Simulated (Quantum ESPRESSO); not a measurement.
# HfN (Fm-3m) in Quantum ESPRESSO: a series of runs, part 2 of 2

Quantum ESPRESSO 7.5. The steps go on from the part before.

**3. Phonon dispersion, PBEsol**

pw.in reads:

```
&CONTROL
  calculation = 'scf'
  prefix = 'pwscf'
  outdir = './tmp'
  pseudo_dir = './pseudo'
  tprnfor = .true.
  tstress = .true.
  disk_io = 'low'
/
&SYSTEM
  ibrav = 0
  A = 3.1904658
  nat = 2
  ntyp = 2
  ecutwfc = 45
  ecutrho = 360
  nbnd = 15
  occupations = 'smearing'
  smearing = 'mv'
  degauss = 0.01469973
/
&ELECTRONS
  conv_thr = 4d-10
  electron_maxstep = 120
  mixing_beta = 0.5
/
ATOMIC_SPECIES
Hf   178.4900 hf_pbesol_v1.uspp.F.UPF
N     14.0070 n_pbesol_v1.2.uspp.F.UPF
CELL_PARAMETERS alat
   0.0000000000    0.7071067805    0.7071067805
   0.7071067805    0.0000000000    0.7071067805
   0.7071067805    0.7071067805    0.0000000000
ATOMIC_POSITIONS alat
Hf     0.0000000000    0.0000000000    0.0000000000
N      0.7071067805    0.7071067805    0.7071067805
K_POINTS automatic
10 10 10 0 0 0
```

relax.in reads:

```
&CONTROL
  calculation = 'vc-relax'
  prefix = 'pwscf'
  outdir = './tmp'
  pseudo_dir = './pseudo'
  tprnfor = .true.
  tstress = .true.
  disk_io = 'low'
  nstep = 40
  forc_conv_thr = 0.0001
  etot_conv_thr = 1d-06
/
&SYSTEM
  ibrav = 0
  A = 3.1904658
  nat = 2
  ntyp = 2
  ecutwfc = 45
  ecutrho = 360
  nbnd = 15
  occupations = 'smearing'
  smearing = 'mv'
  degauss = 0.01469973
/
&ELECTRONS
  conv_thr = 4d-10
  electron_maxstep = 120
  mixing_beta = 0.5
/
&IONS
  ion_dynamics = 'bfgs'
/
&CELL
  cell_dynamics = 'bfgs'
  press = 0
  press_conv_thr = 0.2
/
ATOMIC_SPECIES
Hf   178.4900 hf_pbesol_v1.uspp.F.UPF
N     14.0070 n_pbesol_v1.2.uspp.F.UPF
CELL_PARAMETERS alat
   0.0000000000    0.7071067805    0.7071067805
   0.7071067805    0.0000000000    0.7071067805
   0.7071067805    0.7071067805    0.0000000000
ATOMIC_POSITIONS alat
Hf     0.0000000000    0.0000000000    0.0000000000
N      0.7071067805    0.7071067805    0.7071067805
K_POINTS automatic
10 10 10 0 0 0
```

scf2.in reads:

```
&CONTROL
  calculation = 'scf'
  prefix = 'pwscf'
  outdir = './tmp'
  pseudo_dir = './pseudo'
  tprnfor = .true.
  tstress = .true.
  disk_io = 'low'
/
&SYSTEM
  ibrav = 0
  A = 3.17982915
  nat = 2
  ntyp = 2
  ecutwfc = 45
  ecutrho = 360
  nbnd = 15
  occupations = 'smearing'
  smearing = 'mv'
  degauss = 0.01469973
/
&ELECTRONS
  conv_thr = 1d-13
  electron_maxstep = 120
  mixing_beta = 0.5
  startingpot = 'file'
  startingwfc = 'file'
/
ATOMIC_SPECIES
Hf   178.4900 hf_pbesol_v1.uspp.F.UPF
N     14.0070 n_pbesol_v1.2.uspp.F.UPF
CELL_PARAMETERS alat
   0.0000000000    0.7071067802    0.7071067802
   0.7071067802    0.0000000000    0.7071067802
   0.7071067802    0.7071067802    0.0000000000
ATOMIC_POSITIONS alat
Hf     0.0000000000    0.0000000000    0.0000000000
N      0.7071067802    0.7071067802    0.7071067802
K_POINTS automatic
10 10 10 0 0 0
```

ph.in reads:

```
phonon_bands of HfN
&INPUTPH
  prefix = 'pwscf'
  outdir = './tmp'
  tr2_ph = 1d-18
  fildyn = 'dyn'
  niter_ph = 90
  alpha_mix(1) = 0.4
  ldisp = .true.
  nq1 = 2
  nq2 = 2
  nq3 = 2
/
```

q2r.in reads:

```
&INPUT
  fildyn = 'dyn'
  zasr = 'crystal'
  flfrc = 'fc'
/
```

matdyn.in reads:

```
&INPUT
  asr = 'crystal'
  flfrc = 'fc'
  flfrq = 'freq'
  q_in_cryst_coord = .true.
  flvec = ' '
/
80
 0.0000000000  0.0000000000  0.0000000000
 0.0454545455  0.0000000000  0.0454545455
 0.0909090909  0.0000000000  0.0909090909
 0.1363636364  0.0000000000  0.1363636364
 0.1818181818  0.0000000000  0.1818181818
 0.2272727273  0.0000000000  0.2272727273
 0.2727272727  0.0000000000  0.2727272727
 0.3181818182  0.0000000000  0.3181818182
 0.3636363636  0.0000000000  0.3636363636
 0.4090909091  0.0000000000  0.4090909091
 0.4545454545  0.0000000000  0.4545454545
 0.5000000000  0.0000000000  0.5000000000
 0.5000000000  0.0500000000  0.5500000000
 0.5000000000  0.1000000000  0.6000000000
 0.5000000000  0.1500000000  0.6500000000
 0.5000000000  0.2000000000  0.7000000000
 0.5000000000  0.2500000000  0.7500000000
 0.4687500000  0.2812500000  0.7500000000
 0.4375000000  0.3125000000  0.7500000000
 0.4062500000  0.3437500000  0.7500000000
 0.3750000000  0.3750000000  0.7500000000
 0.3461538462  0.3461538462  0.6923076923
 0.3173076923  0.3173076923  0.6346153846
 0.2884615385  0.2884615385  0.5769230769
 0.2596153846  0.2596153846  0.5192307692
 0.2307692308  0.2307692308  0.4615384615
 0.2019230769  0.2019230769  0.4038461538
 0.1730769231  0.1730769231  0.3461538462
 0.1442307692  0.1442307692  0.2884615385
 0.1153846154  0.1153846154  0.2307692308
 0.0865384615  0.0865384615  0.1730769231
 0.0576923077  0.0576923077  0.1153846154
 0.0288461538  0.0288461538  0.0576923077
 0.0000000000  0.0000000000  0.0000000000
 0.0454545455  0.0454545455  0.0454545455
 0.0909090909  0.0909090909  0.0909090909
 0.1363636364  0.1363636364  0.1363636364
 0.1818181818  0.1818181818  0.1818181818
 0.2272727273  0.2272727273  0.2272727273
 0.2727272727  0.2727272727  0.2727272727
 0.3181818182  0.3181818182  0.3181818182
 0.3636363636  0.3636363636  0.3636363636
 0.4090909091  0.4090909091  0.4090909091
 0.4545454545  0.4545454545  0.4545454545
 0.5000000000  0.5000000000  0.5000000000
 0.5178571429  0.4642857143  0.5178571429
 0.5357142857  0.4285714286  0.5357142857
 0.5535714286  0.3928571429  0.5535714286
 0.5714285714  0.3571428571  0.5714285714
 0.5892857143  0.3214285714  0.5892857143
 0.6071428571  0.2857142857  0.6071428571
 0.6250000000  0.2500000000  0.6250000000
 0.5937500000  0.2500000000  0.6562500000
 0.5625000000  0.2500000000  0.6875000000
 0.5312500000  0.2500000000  0.7187500000
 0.5000000000  0.2500000000  0.7500000000
 0.5000000000  0.2750000000  0.7250000000
 0.5000000000  0.3000000000  0.7000000000
 0.5000000000  0.3250000000  0.6750000000
 0.5000000000  0.3500000000  0.6500000000
 0.5000000000  0.3750000000  0.6250000000
 0.5000000000  0.4000000000  0.6000000000
 0.5000000000  0.4250000000  0.5750000000
 0.5000000000  0.4500000000  0.5500000000
 0.5000000000  0.4750000000  0.5250000000
 0.5000000000  0.5000000000  0.5000000000
 0.4861111111  0.4861111111  0.5277777778
 0.4722222222  0.4722222222  0.5555555556
 0.4583333333  0.4583333333  0.5833333333
 0.4444444444  0.4444444444  0.6111111111
 0.4305555556  0.4305555556  0.6388888889
 0.4166666667  0.4166666667  0.6666666667
 0.4027777778  0.4027777778  0.6944444444
 0.3888888889  0.3888888889  0.7222222222
 0.3750000000  0.3750000000  0.7500000000
 0.6250000000  0.2500000000  0.6250000000
 0.5937500000  0.1875000000  0.5937500000
 0.5625000000  0.1250000000  0.5625000000
 0.5312500000  0.0625000000  0.5312500000
 0.5000000000  0.0000000000  0.5000000000
```

matdyn_dos.in reads:

```
&INPUT
  asr = 'crystal'
  flfrc = 'fc'
  dos = .true.
  fldos = 'phdos'
  nk1 = 15
  nk2 = 15
  nk3 = 15
  deltaE = 1
  flvec = ' '
  flfrq = ' '
/
```

matdyn_mesh.in reads:

```
&INPUT
  asr = 'crystal'
  flfrc = 'fc'
  flfrq = 'mesh'
  q_in_cryst_coord = .true.
  flvec = ' '
/
1000
 0.05000000  0.05000000  0.05000000
 0.05000000  0.05000000  0.15000000
 0.05000000  0.05000000  0.25000000
[... 997 further points of the even 10 x 10 x 10 mesh, shifted by half a step ...]
```

Potentials or basis: GBRV 1.5 PBEsol.

Command:

```console
> OMP_NUM_THREADS=1 pw.x -in pw.in > pw.out
> OMP_NUM_THREADS=1 pw.x -in relax.in > relax.out
> OMP_NUM_THREADS=1 pw.x -in scf2.in > scf2.out
> OMP_NUM_THREADS=1 ph.x -in ph.in > ph.out
> OMP_NUM_THREADS=1 q2r.x -in q2r.in > q2r.out
> OMP_NUM_THREADS=1 matdyn.x -in matdyn.in > matdyn.out
> OMP_NUM_THREADS=1 matdyn.x -in matdyn_dos.in > matdyn_dos.out
> OMP_NUM_THREADS=1 matdyn.x -in matdyn_mesh.in > matdyn_mesh.out
```

pw.out:

```text
This program is part of the open-source Quantum ESPRESSO suite
     for quantum simulation of materials; please cite
[... 9 lines left out ...]
     --------------------
     sticks:   dense  smooth     PW     G-vecs:    dense   smooth      PW
     Sum         913     451    151                17933     6303    1243

     Using Slab Decomposition

     bravais-lattice index     =            0
     lattice parameter (alat)  =       6.0291  a.u.
     unit-cell volume          =     154.9687 (a.u.)^3
     number of atoms/cell      =            2
     number of atomic types    =            2
     number of electrons       =        17.00
     number of Kohn-Sham states=           15
     kinetic-energy cutoff     =      45.0000  Ry
     charge density cutoff     =     360.0000  Ry
     scf convergence threshold =      4.0E-10
     mixing beta               =       0.5000
     number of iterations used =            8  plain     mixing
     Exchange-correlation= SLA  PW   PSX  PSC
[... 364 lines left out ...]
   -43.7665 -12.6584 -12.3593 -12.2699   2.5215  12.1927  14.0155  14.4297
    17.9461  20.7386  21.3570  21.6585  23.2692  25.9675  32.1954

          k = 0.3536 0.2121-0.0707 (   795 PWs)   bands (ev):
[... 71 lines left out ...]
   -43.7168 -12.8607 -12.7061 -12.5644   3.0018  12.8001  13.2704  13.4141
    18.7420  21.1134  24.2464  24.4077  25.1157  28.7744  30.3534

     the Fermi energy is    18.8241 ev

!    total energy              =    -178.90885014 Ry
     estimated scf accuracy    <          4.5E-11 Ry
     smearing contrib. (-TS)   =      -0.00010938 Ry
     internal energy E=F+TS    =    -178.90874077 Ry

     The total energy is F=E-TS. E is the sum of the following terms:
     one-electron contribution =      -5.03232953 Ry
     hartree contribution      =      13.17598164 Ry
     xc contribution           =     -80.84051750 Ry
     ewald contribution        =    -106.21187537 Ry

     convergence has been achieved in  10 iterations

     negative rho (up, down):  1.136E-01 0.000E+00

     Forces acting on atoms (cartesian axes, Ry/au):

     atom    1 type  1   force =     0.00000000    0.00000000   -0.00000000
     atom    2 type  2   force =     0.00000000    0.00000000   -0.00000000

     Total force =     0.000000     Total SCF correction =     0.000000

     Computing stress (Cartesian axis) and pressure

     negative rho (up, down):  1.136E-01 0.000E+00
          total   stress  (Ry/bohr**3)                   (kbar)     P=      -28.47
  -0.00019353  -0.00000000  -0.00000000          -28.47       -0.00       -0.00
  -0.00000000  -0.00019353  -0.00000000           -0.00      -28.47       -0.00
  -0.00000000  -0.00000000  -0.00019353           -0.00       -0.00      -28.47

=------------------------------------------------------------------------------=
   JOB DONE.
=------------------------------------------------------------------------------=
```

relax.out:

```text
This program is part of the open-source Quantum ESPRESSO suite
     for quantum simulation of materials; please cite
[... 9 lines left out ...]
     --------------------
     sticks:   dense  smooth     PW     G-vecs:    dense   smooth      PW
     Sum         913     451    151                17933     6303    1243
[... 2079 lines left out ...]
  -0.00000022  -0.00000000   0.00000000           -0.03       -0.00        0.00
  -0.00000000  -0.00000022   0.00000000           -0.00       -0.03        0.00
   0.00000000   0.00000000  -0.00000022            0.00        0.00       -0.03

=------------------------------------------------------------------------------=
   JOB DONE.
=------------------------------------------------------------------------------=
```

scf2.out:

```text
This program is part of the open-source Quantum ESPRESSO suite
     for quantum simulation of materials; please cite
[... 9 lines left out ...]
     --------------------
     sticks:   dense  smooth     PW     G-vecs:    dense   smooth      PW
     Sum         889     439    151                17573     6231    1211
[... 427 lines left out ...]
  -0.00000024  -0.00000000  -0.00000000           -0.04       -0.00       -0.00
  -0.00000000  -0.00000024  -0.00000000           -0.00       -0.04       -0.00
  -0.00000000  -0.00000000  -0.00000024           -0.00       -0.00       -0.04

=------------------------------------------------------------------------------=
   JOB DONE.
=------------------------------------------------------------------------------=
```

Hardware: 1 thread of AMD EPYC 9R45 (Zen 5), shared host.

Results:

* Free energy: -2434.1806 eV
* Relaxed volume: 11.37 Å³/atom
* Relaxed cell: a = 3.180 Å, b = 3.180 Å, c = 3.180 Å, α = 60.00°, β = 60.00°, γ = 60.00°
* Space group after relaxing (to 0.05 Å): Fm-3m (No. 225)
* Pressure after relaxing: 0.0 GPa
* Band gap on the k mesh: none (metal or under the smearing width)
* Highest phonon frequency: 534 cm⁻¹
* Zero-point energy: 0.060 eV/atom

The path:
| step | energy change (eV) | largest force (eV/Å) | pressure (GPa) | volume (Å³) |
| --- | --- | --- | --- | --- |
| 1 | 0.0000 | 0.0000 | -2.85 | 22.96 |
| 2 | -0.0016 | 0.0000 | 1.34 | 22.63 |
| 3 | -0.0020 | 0.0000 | -0.02 | 22.74 |
| 4 | -0.0020 | 0.0000 | 0.01 | 22.74 |

Final structure:
```
Hf N
1.0
     0.00000    2.24848    2.24848
     2.24848    0.00000    2.24848
     2.24848    2.24848    0.00000
Hf N
1 1
Direct
  0.00000 0.00000 0.00000
  0.50000 0.50000 0.50000
```

Phonon frequencies in cm⁻¹ (negative: imaginary):
| q point | frequencies |
| --- | --- |
| (0.000, 0.000, 0.000) | 0 0 0 498 498 498 |
| (0.318, 0.000, 0.318) | 118 118 164 485 517 517 |
| (0.500, 0.150, 0.650) | 147 154 162 494 514 517 |
| (0.346, 0.346, 0.692) | 146 148 154 506 511 523 |
| (0.144, 0.144, 0.288) | 73 100 109 500 511 514 |
| (0.091, 0.091, 0.091) | 40 40 43 499 501 501 |
| (0.409, 0.409, 0.409) | 119 119 140 505 531 531 |
| (0.589, 0.321, 0.589) | 142 144 153 505 515 525 |
| (0.500, 0.275, 0.725) | 151 151 156 507 508 519 |
| (0.500, 0.450, 0.550) | 126 126 146 505 531 533 |
| (0.431, 0.431, 0.639) | 136 138 151 505 521 528 |
| (0.562, 0.125, 0.562) | 148 150 168 485 514 516 |

Phonon frequencies at the corners of the path (cm⁻¹, interpolated; i marks imaginary ones):
```csv
point,frequencies
Γ,0 0 0 498 498 498
X,148 148 173 480 514 514
W,151 151 156 507 507 519
K,147 153 156 499 512 521
L,123 123 145 505 534 534
U,147 153 156 499 512 521
```

Phonon states per cell in windows of 25 cm⁻¹ (negative: imaginary):
```
from (cm⁻¹)  total    Hf     N
          0   0.00  0.00  0.00
         25   0.02  0.02  0.00
         50   0.08  0.08  0.00
         75   0.21  0.20  0.01
        100   0.56  0.55  0.01
        125   1.45  1.43  0.02
        150   0.68  0.67  0.01
        175   0.00  0.00  0.00
        200   0.00  0.00  0.00
        225   0.00  0.00  0.00
        250   0.00  0.00  0.00
        275   0.00  0.00  0.00
        300   0.00  0.00  0.00
        325   0.00  0.00  0.00
        350   0.00  0.00  0.00
        375   0.00  0.00  0.00
        400   0.00  0.00  0.00
        425   0.00  0.00  0.00
        450   0.00  0.00  0.00
        475   0.42  0.01  0.41
        500   2.18  0.04  2.15
        525   0.40  0.00  0.39
```

Harmonic thermodynamics per atom at this volume (zero-point energy 60.0 meV, Debye temperature from the second moment 696 K):
```
 T (K)  free energy (meV)  entropy (k_B)  heat capacity Cv (k_B)
    50               59.7           0.20                    0.53
   100               57.6           0.79                    1.17
   200               46.1           1.85                    1.93
298.15               26.6           2.71                    2.37
   500              -32.8           4.04                    2.74
   800             -155.7           5.37                    2.89
```

Caveat: the q mesh is small, so phonon branches between its points and thermal values are rough.
